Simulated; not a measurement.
**TaAlO4: short molecular dynamics**

This session takes TaAlO4 and sets out to follow short trajectories in a supercell.

Method: DFT PBEsol, scalar-relativistic, plane waves, PAW.

### Step 1. Starting point

The structure is orthorhombic, space group Cmmm (No. 65). The conventional cell has a = 6.449 Å, b = 6.560 Å, c = 3.014 Å, α = 90.00°, β = 90.00°, γ = 90.00°. Ta (site symmetry mmm) has 6 O at 1.99 to 2.00 Å as nearest neighbours. Al (site symmetry mmm) has 6 O at 1.95 to 1.96 Å as nearest neighbours. Around O (site symmetry 2mm) lie 2 Al at 1.95 Å and 1 Ta at 1.99 Å. O (site symmetry m2m) has 1 Al at 1.96 Å and 2 Ta at 2.00 Å as nearest neighbours.

As a file:

```cif
data_structure
_symmetry_space_group_name_H-M 'P 1'
_symmetry_Int_Tables_number 1
_cell_length_a 5.4990
_cell_length_b 5.4990
_cell_length_c 7.1183
_cell_angle_alpha 72.594
_cell_angle_beta 72.594
_cell_angle_gamma 73.235
_cell_volume 191.25
loop_
_atom_site_label
_atom_site_type_symbol
_atom_site_fract_x
_atom_site_fract_y
_atom_site_fract_z
_atom_site_occupancy
Ta1 Ta 0.33333 0.33333 0.66667 1
Ta2 Ta 0.66667 0.66667 0.33333 1
Ta3 Ta 0.00000 0.00000 0.00000 1
Al1 Al 0.33333 0.33333 0.16667 1
Al2 Al 0.66667 0.66667 0.83333 1
Al3 Al 0.00000 0.00000 0.50000 1
O1 O 0.10273 0.10273 0.20547 1
O2 O 0.43607 0.43607 0.87213 1
O3 O 0.76940 0.76940 0.53880 1
O4 O 0.63177 0.03490 0.16667 1
O5 O 0.96510 0.36823 0.83333 1
O6 O 0.29844 0.70156 0.50000 1
O7 O 0.03490 0.63177 0.16667 1
O8 O 0.36823 0.96510 0.83333 1
O9 O 0.70156 0.29844 0.50000 1
O10 O 0.23060 0.23060 0.46120 1
O11 O 0.56393 0.56393 0.12787 1
O12 O 0.89727 0.89727 0.79453 1
```

It goes back to an entry of the Materials Project, which need not be the stable form.

The cell is taken as given, not relaxed at this level.

### Step 2. The perfect supercell on the trajectory's mesh

Input file input.yaml:

```yaml
crystal:
  lattice:
    - [-3.224356, -3.279989, 3.013948]
    - [-3.224356, 3.279989, 3.013948]
    - [-6.448712, 0.0, -3.013948]
  atoms:
    - { symbol: Ta, position: [0.3333333333, 0.3333333333, 0.6666666667] }
    - { symbol: Ta, position: [0.6666666667, 0.6666666667, 0.3333333333] }
    - { symbol: Ta, position: [0.0, 0.0, 0.0] }
    - { symbol: Al, position: [0.3333333333, 0.3333333333, 0.1666666667] }
    - { symbol: Al, position: [0.6666666667, 0.6666666667, 0.8333333333] }
    - { symbol: Al, position: [1.0, 1.0, 0.5] }
    - { symbol: O, position: [0.1027326667, 0.1027326667, 0.2054653333] }
    - { symbol: O, position: [0.436066, 0.436066, 0.872132] }
    - { symbol: O, position: [0.7693993333, 0.7693993333, 0.5387986667] }
    - { symbol: O, position: [0.6317703333, 0.0348963333, 0.1666666667] }
    - { symbol: O, position: [0.9651036667, 0.3682296667, 0.8333333333] }
    - { symbol: O, position: [0.298437, 0.701563, 0.5] }
    - { symbol: O, position: [0.0348963333, 0.6317703333, 0.1666666667] }
    - { symbol: O, position: [0.3682296667, 0.9651036667, 0.8333333333] }
    - { symbol: O, position: [0.701563, 0.298437, 0.5] }
    - { symbol: O, position: [0.2306006667, 0.2306006667, 0.4612013333] }
    - { symbol: O, position: [0.563934, 0.563934, 0.127868] }
    - { symbol: O, position: [0.8972673333, 0.8972673333, 0.7945346667] }
  symmetry: { detect: false }
basis:
  ecutwfc: 420
kpoints:
  mp_grid: { grid: [2, 2, 2], shift: [0.5, 0.5, 0.5] }
hamiltonian:
  xc: pbesol
scf:
  occupations: { method: gaussian, width: 0.1 }
output:
  forces: true
  stress: true
  eigenvalues: true
```

Command:

```
> dft run input.yaml --threads 4 --pin off --max-ram 5120MiB --backend cpu --events-out ev --progress --plain --runs-dir out
```

The program printed, shortened:

```text
Warning: RAYON_NUM_THREADS=4 ignored (pool sized by the plan → 4); use --threads N
[...]
Pseudopotentials: kind: paw
Pseudopotential: Ta, paw, valence charge 13, recommended cutoff 420 eV (normal), Ta.paw
Pseudopotential: Al, paw, valence charge 3, recommended cutoff 420 eV (normal), Al.paw
Pseudopotential: O, paw, valence charge 6, recommended cutoff 420 eV (normal), O.paw
Functional definition: PBEsol
[...]
Crystal: 18 atoms, lattice volume = 191.250 Å³
Basis set: ecut = 420 eV, 3721 PW (Γ), exchange–correlation on 80×80×96 points (8 copies of the dense FFT grid, shifted against one another)
Bands: 78, of which v1, the nominal top of the filled ones, is band 60 counted from 1 (59 counted from 0)
Symmetry: 1 space group operations
k-points: 4 of 8 (time reversal used)
[...]
SCF iter   1: F=—  HF=-37745.637862 eV  |F-HF|=—  |Δ(HF+E_count)|=         —  Δρ=1.69e-2  dr2=4.23e-1  ethr=1.77e-3  ⟨swp⟩=5.8  Hψ=1311  notcnv=0  defer=3
[...]
SCF iter   7: F=-37745.520144 eV  HF=-37745.520144 eV  |F-HF|=1.68e-9  |Δ(HF+E_count)|=   1.32e-8  Δρ=2.87e-6  dr2=1.67e-8  ethr=8.33e-11  ⟨swp⟩=6.0  Hψ=1106  notcnv=0
[...]
SCF converged after 7 iterations
Free energy (F): -37745.520144 eV
[...]
E sigma→0 (E₀):  -37745.520144 eV
Fermi energy:    9.829300 eV
[...]
--- Forces (eV/Å), atoms counted from 1 ---
  atom   1  Ta    -0.00000009     0.00000037    -0.00000063
  atom   2  Ta     0.00000019    -0.00000037     0.00000194
  atom   3  Ta     0.00000037    -0.00000043    -0.00000094
  atom   4  Al     0.00000003    -0.00000012     0.00000206
  atom   5  Al     0.00000172     0.00000020    -0.00000409
  atom   6  Al     0.00000010    -0.00000011     0.00000201
  atom   7  O      0.24486881     0.00000001     0.01917798
  atom   8  O      0.24486733    -0.00000002     0.01917831
[...]
--- Stress (GPa, compression-positive) ---
       -7.858854       0.000000       0.112831
        0.000000      -5.870794      -0.000003
        0.112831      -0.000003      -8.502323
  P = ⅓ Tr σ = -7.4107 GPa (-74.107 kbar)
--- Band table (eV) ---
[...]
```

Run time: 1.1 s. Hardware: 4 threads of an x86-64 CPU, shared host; peak memory 0.6 GiB.

### Step 3. A trajectory at 1200 K

99 steps of 4 fs with a Langevin thermostat and barostat, velocities drawn for 1200 K, at 1.04 times the reference volume, target pressure 0 GPa.

input.yaml, as its differences from that of step 2:

```diff
@@ -2,5 +2,5 @@
   lattice:
-    - [-3.224356, -3.279989, 3.013948]
-    - [-3.224356, 3.279989, 3.013948]
-    - [-6.448712, 0.0, -3.013948]
+    - [-3.2667866027, -3.3231516998, 3.0536097588]
+    - [-3.2667866027, 3.3231516998, 3.0536097588]
+    - [-6.5335732053, 0.0, -3.0536097588]
   atoms:
@@ -24,3 +24,2 @@
     - { symbol: O, position: [0.8972673333, 0.8972673333, 0.7945346667] }
-  symmetry: { detect: false }
 basis:
@@ -32,3 +31,5 @@
 scf:
-  occupations: { method: gaussian, width: 0.1 }
+  occupations: { method: fermi_dirac, width: 0.1034 }
+  lower_state_search: "off"
+  convergence: { dr2_threshold: 1.0e-07 }
 output:
@@ -36,2 +37,10 @@
   stress: true
-  eigenvalues: true
+md:
+  timestep: 4.0
+  n_steps: 99
+  ensemble: npt_langevin
+  temperature: 1200.0
+  initial_velocities: maxwell_boltzmann
+  seed: 15450
+  friction: 0.02
+  pressure: 0.0
```

Command:

```
> dft run input.yaml --threads 4 --pin off --max-ram 5120MiB --backend cpu --events-out ev --progress --plain --runs-dir out
```

The program printed, shortened:

```text
Warning: md: disabling space-group detection — thermal motion breaks the input geometry's symmetry, so no spatial operation reduces the k-mesh or symmetrises the density; time reversal is kept, so that k and −k are solved as one point where they differ and the mesh holds both, and exact [...]
Warning: md.ensemble: scf.convergence.dr2_threshold = 1e-7 eV (the SCF's general default) is looser than the 9e-8 eV advised for a trajectory that moves its cell on the stress, at its friction, temperature and timestep (5e-9 eV for each atom of the cell: 18). What an SCF threshold leaves [...]
Warning: RAYON_NUM_THREADS=4 ignored (pool sized by the plan → 4); use --threads N
[...]
[... 5 set-up lines as earlier in the session ...]
[...]
Crystal: 18 atoms, lattice volume = 198.900 Å³
[...]
SCF iter   1: F=—  HF=-37745.069314 eV  |F-HF|=—  |Δ(HF+E_count)|=         —  Δρ=1.63e-2  dr2=4.12e-1  ethr=1.77e-3  ⟨swp⟩=6.0  Hψ=1273  notcnv=0  defer=9
[...]
md step     0: t =     0.00 fs  T =  1133.3 K  F+E_penalty+E_count = -37744.95587315 eV  E_kin = 2.636904 eV  conserved = -37742.86628748 eV  P_inst = -14.4669 GPa  V = 198.9004 Å³  selection 1  (7 SCF iters)
[...]
md step     9: t =    36.00 fs  T =  1104.0 K  F+E_penalty+E_count = -37742.94149975 eV  E_kin = 2.568642 eV  conserved = -37742.85667450 eV  P_inst = -9.1251 GPa  V = 199.5934 Å³  selection 1  (6 SCF iters)
[...]
md step    18: t =    72.00 fs  T =   932.0 K  F+E_penalty+E_count = -37742.92068035 eV  E_kin = 2.168365 eV  conserved = -37742.84823748 eV  P_inst = -8.2775 GPa  V = 199.2639 Å³  selection 1  (6 SCF iters)
[...]
md step    27: t =   108.00 fs  T =  1438.8 K  F+E_penalty+E_count = -37742.43274963 eV  E_kin = 3.347537 eV  conserved = -37742.88972349 eV  P_inst = -8.1716 GPa  V = 199.6005 Å³  selection 1  (7 SCF iters)
[...]
md step    35: t =   140.00 fs  T =  1205.1 K  F+E_penalty+E_count = -37741.14729510 eV  E_kin = 2.803900 eV  conserved = -37742.85921397 eV  P_inst = -10.6178 GPa  V = 200.3291 Å³  selection 1  (6 SCF iters)
md step    36: t =   144.00 fs  T =  1055.6 K  F+E_penalty+E_count = -37740.88068113 eV  E_kin = 2.455931 eV  conserved = -37742.83863794 eV  P_inst = -10.2314 GPa  V = 200.1738 Å³  selection 1  (6 SCF iters)
```

### Step 4. The log goes on: dynamics (npt_langevin) at 1200 K, volume x 1.04

Output, continued, shortened:

```text
md step    37: t =   148.00 fs  T =  1348.4 K  F+E_penalty+E_count = -37741.36451939 eV  E_kin = 3.137334 eV  conserved = -37742.89193158 eV  P_inst = -10.2488 GPa  V = 199.9492 Å³  selection 1  (7 SCF iters)
[...]
md step    52: t =   208.00 fs  T =  1020.9 K  F+E_penalty+E_count = -37741.81363234 eV  E_kin = 2.375378 eV  conserved = -37742.86118890 eV  P_inst = -2.4274 GPa  V = 195.0095 Å³  selection 1  (6 SCF iters)
[...]
md step    67: t =   268.00 fs  T =  1400.8 K  F+E_penalty+E_count = -37742.94443897 eV  E_kin = 3.259221 eV  conserved = -37742.87023980 eV  P_inst = -5.7457 GPa  V = 197.1800 Å³  selection 1  (7 SCF iters)
[...]
md step    82: t =   328.00 fs  T =  1071.0 K  F+E_penalty+E_count = -37743.48973535 eV  E_kin = 2.491903 eV  conserved = -37742.84093081 eV  P_inst = -5.0635 GPa  V = 193.5037 Å³  selection 1  (7 SCF iters)
[...]
  atom   4  Al     2.45308657     0.60245895     1.07295553
  atom   5  Al    -0.81457826     0.78785692     0.68805959
  atom   6  Al    -1.17330663    -0.61108668     0.48243048
  atom   7  O     -0.20797234    -0.01099639    -0.62014738
  atom   8  O      0.19072010     2.08253044     0.78332903
[...]
--- Stress (GPa, compression-positive) ---
       -5.336533      -1.821200       1.942676
       -1.821197     -16.396482       0.884619
        1.942676       0.884624      -7.552241
  P = ⅓ Tr σ = -9.7618 GPa (-97.618 kbar)
--- MD trajectory: 99 steps, t = 0.0 → 396.0 fs ---
  final state: T = 824.1 K   F+E_penalty+E_count = -37741.31207244 eV   E_kin = 1.917347 eV
  conserved energy: peak-to-peak 1.537e-1 eV (8.539e-3 eV/atom) over 396.0 fs
  cell: V = 191.3019 Å³ at the end; means of 100 rows, the approach among them: V = 196.9208 Å³, P_inst = -6.5029 GPa
  mean static stress (GPa): xx -9.5653  yy -6.8555  zz -7.5036  yz -0.1662  xz 0.3566  xy 0.0997
  the result is of one more SCF, on plane waves selected at the last cell: its energy does not rank with the rows'
```

It took 97 s on 4 threads of an x86-64 CPU, shared host; peak memory 0.66 GiB.

### Step 5. Along the run

Every 5 steps (energy changes from step 0; pressure with its kinetic part):

```
time (fs)  T (K)  potential (meV/atom)  pressure (GPa)
      0.0   1133                   0.0           -14.5
     20.0    646                 153.1            -7.0
     40.0   1161                  99.9            -9.5
     60.0   1070                 115.8            -7.7
     80.0    751                 135.6            -7.7
    100.0   1062                 151.8            -9.4
    120.0   1533                 175.1            -6.3
    140.0   1205                 211.6           -10.6
    160.0   1352                 228.6            -6.3
    180.0   1194                 153.9            -6.2
    200.0   1759                 121.8            -3.6
    220.0   1294                 136.3            -0.5
    240.0   1054                 166.5            -5.3
    260.0   1542                 114.0            -3.8
    280.0   1060                 120.4            -6.4
    300.0    852                 111.0            -5.6
    320.0   1010                 103.2            -6.1
    340.0    881                  98.6            -3.5
    360.0   1231                 119.7            -5.6
    380.0   1515                 120.2            -2.5
```

Positions and forces at chosen times:

```xyz
18
Lattice="-3.257 -3.314 3.045 -3.257 3.314 3.045 -6.515 0.000 -3.045" Properties=species:S:1:pos:R:3:forces:R:3 pbc="T T T" time_fs=264.0 T_K=1493
Ta   -6.822   -0.162    0.260    2.277    1.479    0.357
Ta   -6.557   -0.354    3.317   -0.981    2.382   -3.506
Ta   -0.206    0.018    0.193    2.967   -0.354    1.142
Al   -3.415   -0.077    1.739   -1.213   -0.544    0.684
Al   -9.896   -0.177    2.073   -0.574    0.750   -1.067
Al   -9.758   -0.179    4.955   -2.379   -0.975   -0.508
O    -2.103   -0.092    0.422   -1.240   -0.540   -1.144
O    -8.695   -0.079    0.192   -1.879   -0.248    0.626
O    -8.662   -0.298    3.426    0.530    0.200   -0.152
O    -3.569   -2.115    1.734    0.762   -0.780    0.454
O    -9.913   -2.207    1.762    0.044    1.629   -0.391
O    -6.705    1.166    1.787    0.234   -0.715    1.473
O    -3.240    1.875    1.775   -1.085   -0.853    1.699
O   -10.037    1.795    2.048    0.357   -1.554   -2.397
O    -6.531   -1.464    1.653   -0.415   -1.094    2.572
O    -4.710   -0.103    0.213    2.053    0.623    0.537
O    -4.694   -0.124    3.326    0.808    0.036   -0.093
O   -11.251   -0.256    3.368   -0.266    0.556   -0.287
18
Lattice="-3.225 -3.280 3.014 -3.225 3.280 3.014 -6.449 0.000 -3.014" Properties=species:S:1:pos:R:3:forces:R:3 pbc="T T T" time_fs=396.0 T_K=824
Ta   -6.421   -0.222    0.244   -2.971   -0.373    0.108
Ta   -6.764   -0.445    3.349    2.924   -0.097    0.031
Ta   -0.079    0.237    0.278    1.066   -0.025   -1.014
Al   -3.575   -0.182    1.743    2.453    0.602    1.073
Al   -9.795   -0.169    1.566   -0.815    0.788    0.688
Al   -9.786   -0.187    4.746   -1.173   -0.611    0.482
O    -1.976   -0.028    0.344   -0.208   -0.011   -0.620
O    -8.502   -0.555    0.198    0.191    2.082    0.783
O    -8.566   -0.270    3.502    0.265    0.065   -0.632
O    -3.169   -1.941    1.581   -1.650   -3.684   -0.599
O    -9.547   -1.959    1.985   -1.449   -2.508   -0.420
O    -6.854    1.026    1.825    1.193   -0.322    0.023
O    -3.238    1.841    2.105   -1.183    0.903   -1.938
O    -9.604    1.922    1.642    0.352    0.448    1.426
O    -6.443   -1.646    1.775    0.171    3.280   -1.332
O    -4.483    0.316    0.227   -0.414   -2.081    1.186
O    -4.705   -0.510    3.273    1.992    1.410   -0.405
O   -10.920   -0.023    3.072   -0.743    0.132    1.161
```

Pair distribution functions g(r) over the second half, up to half the cell's height:

```
r (Å)  Al-O  O-Ta  O-O
 1.55   0.0   0.0  0.0
 1.65   0.7   0.0  0.0
 1.75   1.5   0.3  0.0
 1.85   4.7   3.9  0.0
 1.95   5.3   6.5  0.0
 2.05   4.1   4.9  0.0
 2.15   2.2   2.4  0.0
 2.25   0.9   0.7  0.0
 2.35   0.5   0.3  0.2
 2.45   0.0   0.3  0.5
```

### Step 6. The last frame on a finer mesh

Input file input.yaml:

```yaml
crystal:
  lattice:
    - [-3.2246451957, -3.2802831854, 3.0142183239]
    - [-3.2246451957, 3.2802831854, 3.0142183239]
    - [-6.4492903912, 0.0, -3.0142183239]
  atoms:
    - { symbol: Ta, position: [0.39271111, 0.3250346225, 0.6367067261] }
    - { symbol: Ta, position: [0.7878468049, 0.6520716763, 0.3288727513] }
    - { symbol: Ta, position: [0.9987092462, 0.0710467795, 0.9774182836] }
    - { symbol: Al, position: [0.4052973116, 0.3497619068, 0.1768015209] }
    - { symbol: Al, position: [0.7051784397, 0.6537313217, 0.8393300297] }
    - { symbol: Al, position: [0.0591640714, 0.0021302507, 0.4867098474] }
    - { symbol: O, position: [0.1444146065, 0.1359282027, 0.1661746044] }
    - { symbol: O, position: [0.5458770416, 0.3767266339, 0.8570052124] }
    - { symbol: O, position: [0.8711794628, 0.7888822623, 0.4981866749] }
    - { symbol: O, position: [0.63445809, 0.0426992072, 0.1527940723] }
    - { symbol: O, position: [0.0115843337, 0.4142296325, 0.7673523561] }
    - { symbol: O, position: [0.3997470643, 0.712471752, 0.5067084586] }
    - { symbol: O, position: [0.1196311223, 0.680806804, 0.1019181357] }
    - { symbol: O, position: [0.3848858021, 0.970925031, 0.8112082879] }
    - { symbol: O, position: [0.7800600401, 0.2784151424, 0.4697347437] }
    - { symbol: O, position: [0.2086016008, 0.3050028474, 0.4382662521] }
    - { symbol: O, position: [0.6829566565, 0.5273706434, 0.1243297739] }
    - { symbol: O, position: [0.9075932875, 0.900548688, 0.7891352798] }
basis:
  ecutwfc: 420
kpoints:
  mp_grid: { grid: [6, 6, 4] }
hamiltonian:
  xc: pbesol
scf:
  occupations: { method: fermi_dirac, width: 0.1034 }
output:
  forces: true
  stress: true
  eigenvalues: true
  populations: true
  write_density: true
  write_potential: true
  elf: true
  volumetric_format: npy
```

Command:

```
> dft run input.yaml --threads 4 --pin off --max-ram 5120MiB --backend cpu --events-out ev --progress --plain --runs-dir out
```

The program printed, shortened:

```text
Warning: RAYON_NUM_THREADS=4 ignored (pool sized by the plan → 4); use --threads N
[...]
[... 5 set-up lines as earlier in the session ...]
[...]
Crystal: 18 atoms, lattice volume = 191.302 Å³
Basis set: ecut = 420 eV, 3725 PW (Γ), exchange–correlation on 80×80×96 points (8 copies of the dense FFT grid, shifted against one another)
Bands: 78, of which v1, the nominal top of the filled ones, is band 60 counted from 1 (59 counted from 0)
[... 1 set-up line as earlier in the session ...]
Space group: P1 (ITA 1), of the structure as read, at distance tolerance 5.8e-5 Å
k-points: 76 of 144 (time reversal used)
[...]
  atom   5  Al    -0.80957637     0.78389986     0.68908917
  atom   6  Al    -1.17562414    -0.61139122     0.48575235
  atom   7  O     -0.20532164     0.00401811    -0.63348965
  atom   8  O      0.14601719     2.09729677     0.73759871
[...]
--- Stress (GPa, compression-positive) ---
       -5.196627      -1.748502       1.852750
       -1.748500     -16.335214       0.788819
        1.852751       0.788824      -7.612746
  P = ⅓ Tr σ = -9.7149 GPa (-97.149 kbar)
--- Band table (eV; the first three rows and the last of 76) ---
[...]
--- Löwdin populations: 18 sites ---
  site symbol       q [e]
     0     Ta     11.2518
     1     Ta     11.2599
     2     Ta     11.2883
     3     Al      1.8544
     4     Al      1.8247
     5     Al      1.8287
     6      O      6.6491
     7      O      6.7110
     8      O      6.6302
     9      O      6.6600
    10      O      6.6086
    11      O      6.6608
    12      O      6.6104
    13      O      6.5967
    14      O      6.6414
    15      O      6.7154
    16      O      6.7538
    17      O      6.7517
  spilling = 0.005859 (of n_electrons = 120.000000)
```

Wall time 20 s (4 threads of an x86-64 CPU, shared host); peak memory 1.1 GiB.

By site:

| atom | Löwdin electrons |
| --- | --- |
| Ta1 | 11.25 |
| Ta2 | 11.26 |
| Ta3 | 11.29 |
| Al4 | 1.85 |
| Al5 | 1.82 |
| Al6 | 1.83 |
| O7 | 6.65 |
| O8 | 6.71 |
| O9 | 6.63 |
| O10 | 6.66 |
| O11 | 6.61 |
| O12 | 6.66 |
| O13 | 6.61 |
| O14 | 6.60 |
| O15 | 6.64 |
| O16 | 6.72 |
| O17 | 6.75 |
| O18 | 6.75 |

The Löwdin counts miss 0.70 of the 120 electrons, which the atomic orbitals do not span, so they are no charges.

Density in a lattice plane of the grid's cell (edges 5.50 and 7.12 Å, at 0.385 of the third edge), which holds Ta and Al and O.

Ten even steps from '0' (0.02 e/Å³) to '9' (7.12 e/Å³):
```
000000000000000000
100000000000000022
620000000000000147
951000000000000149
531112210000000014
111145541000000000
000145563000000000
000035564101220000
000012442113673100
000000000002797200
000000000001354100
000000000000011000
000000000000000000
000000000000000000
000000000000000000
000000000000000000
000000000000000000
000000000000000000
000000000000000000
000000000000000000
```
Columns run along the first of these edges and rows up along the second, over one cell in 18 and 20 even steps from the bottom left corner. Atoms in the plane (fractional): Ta at (0.33, 0.64), Al at (0.35, 0.18), O at (0.71, 0.51), O at (0.97, 0.81).

ELF in the same plane.

Ten even steps from '0' (0.01) to '9' (0.82):
```
520014787410001577
973014788630004899
898312688741016997
499311246641005995
997357632210001699
984487784111100158
552583167236763003
111387468359999510
001137887269889951
002432232169748982
003676421159989983
002578741025899851
001368852001355410
000136642000001000
001100000100000000
001100000110000000
001110000111000000
011110000111000000
000001232111000000
000002564100000011
```
Columns run along the first of these edges and rows up along the second, over one cell in 18 and 20 even steps from the bottom left corner. Atoms in the plane (fractional): Ta at (0.33, 0.64), Al at (0.35, 0.18), O at (0.71, 0.51), O at (0.97, 0.81).

Both are smooth fields of the valence electrons: close to the nuclei they are not physical.

The highest ELF values outside the cores: 0.87 on the O–Al line, 0.6 Å from O; 0.86 beside O, off the lines to its neighbours, 0.6 Å from O; 0.86 in the shell around O, 0.7 Å from O.

Against the trajectory's mesh the free energy moves by +4.2 meV/atom and the forces by up to 0.067 eV/Å.

### Step 7. Outcome

| quantity | value |
| --- | --- |
| mean temperature, second half (1200 K run) | 1165 K, spread 220 K |
| mean pressure, second half (1200 K run) | -4.6 GPa |
| mean potential energy above the perfect cell (1200 K run) | 157 meV/atom |
| mean volume, second half (1200 K run) | 10.82 Å³/atom |
| mean square move, first to last frame (1200 K run) | Al 0.05, O 0.11, Ta 0.11 Å² |

Over the second half of the 1200 K run the temperature averages 1165 K, with a standard deviation of 220 K. The time step is on the long side for these atoms. The coarse mesh of the trajectory leaves force errors of up to 0.07 eV/Å. Runs this short are not equilibrated, so the means are rough. These runs have no spin-orbit coupling; with Ta it would split and shift bands.
